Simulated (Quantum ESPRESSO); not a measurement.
# TiPbO3: Wannier functions with PBEsol

TiPbO3:

```
Pb Ti O
1.0
     3.87955    0.00000    0.00000
     0.00000    3.87955    0.00000
     0.00000    0.00000    4.28589
Pb Ti O
1 1 3
Direct
  0.00000 0.00000 0.12359
  0.50000 0.50000 0.58251
  0.50000 0.50000 0.99578
  0.50000 0.00000 0.49416
  0.00000 0.50000 0.49416
```

The cell is a database's computed one.

```yaml
Program: Quantum ESPRESSO 7.5
Task: Wannier functions
Functional: PBEsol
Potentials_or_basis: PseudoDojo 0.4.1 SR PBEsol standard
Cutoff: 1143 eV
Density_cutoff: 4572 eV
k_mesh: 5 × 5 × 5
Occupations: fermi-dirac, width 0.05 eV
Spin: no spin polarisation
Mixing_beta: 0.5
Most_SCF_iterations: 120
SCF_threshold: 1e-09 Ry
k_mesh_for_the_Wannier_functions: 4 × 4 × 4
```

```yaml
Pressure: -2.7 GPa
Largest_force: 0.279 eV/Å
Band_gap_along_the_path: 1.74 eV, indirect (least direct gap 2.40 eV)
Total_Wannier_spread: 15.77 Å² over 18 functions
RMS_miss_of_the_Wannier_bands: 0.005 eV
```

Forces on the atoms (eV/Å):
```
Pb   0.000  0.000  0.024
Ti   0.000  0.000  0.172
O    0.000  0.000 -0.279
O    0.000  0.000  0.041
O    0.000  0.000  0.041
```

Levels at the corners of the path, in eV from the valence-band top:
| point | band 19 | band 20 | band 21 | band 22 | band 23 | band 24 |
| --- | --- | --- | --- | --- | --- | --- |
| Γ | -2.02 | -2.00 | -1.39 | -1.39 | 1.74 | 3.04 |
| X | -2.28 | -2.17 | -1.92 | 0.00 | 2.90 | 3.18 |
| M | -2.86 | -2.21 | -1.96 | -0.52 | 3.06 | 3.36 |
| Γ | -2.02 | -2.00 | -1.39 | -1.39 | 1.74 | 3.04 |
| Z | -2.12 | -1.30 | -1.30 | -0.66 | 1.74 | 2.64 |
| R | -2.78 | -2.04 | -1.09 | -0.94 | 3.02 | 3.58 |
| A | -3.81 | -0.88 | -0.88 | -0.54 | 3.26 | 3.26 |
| Z | -2.12 | -1.30 | -1.30 | -0.66 | 1.74 | 2.64 |
| X | -2.28 | -2.17 | -1.92 | 0.00 | 2.90 | 3.18 |
| R | -2.78 | -2.04 | -1.09 | -0.94 | 3.02 | 3.58 |
| M | -2.86 | -2.21 | -1.96 | -0.52 | 3.06 | 3.36 |
| A | -3.81 | -0.88 | -0.88 | -0.54 | 3.26 | 3.26 |

Wannier functions:
```csv
function,nearest atom,distance (Å),spread (Å²),on-site energy from the reference level (eV)
1,3 O,0.32,0.82,-8.17
2,5 O,0.35,0.99,-6.64
3,5 O,0.35,0.99,-6.64
4,4 O,0.35,0.99,-6.63
5,4 O,0.35,0.99,-6.63
6,3 O,0.50,0.88,-8.03
7,3 O,0.30,1.03,-6.15
8,4 O,0.40,0.85,-8.03
9,5 O,0.40,0.85,-8.02
10,5 O,0.40,0.85,-8.02
11,4 O,0.40,0.85,-8.02
12,3 O,0.30,1.03,-6.16
13,1 Pb,0.02,0.62,-15.66
14,1 Pb,0.03,0.64,-15.47
15,1 Pb,0.05,0.73,-14.77
16,1 Pb,0.01,0.60,-15.75
17,1 Pb,0.01,0.74,-14.54
18,1 Pb,0.09,1.34,-9.60
```

Parts of the spread (Å²): invariant 14.05, diagonal 0.006, off-diagonal 1.71, total 15.77. Against the direct bands the interpolation misses by 5 meV (root mean square) and 54 meV at most, for states up to 1 eV over the reference level.

It took 8.3 min on 1 thread of Arm Neoverse V2, with other jobs on the host, peak memory 0.29 GiB.

Caveat: spin-orbit coupling is left out, which moves the levels of the heavy elements; the Wannier minimisation didn't converge.
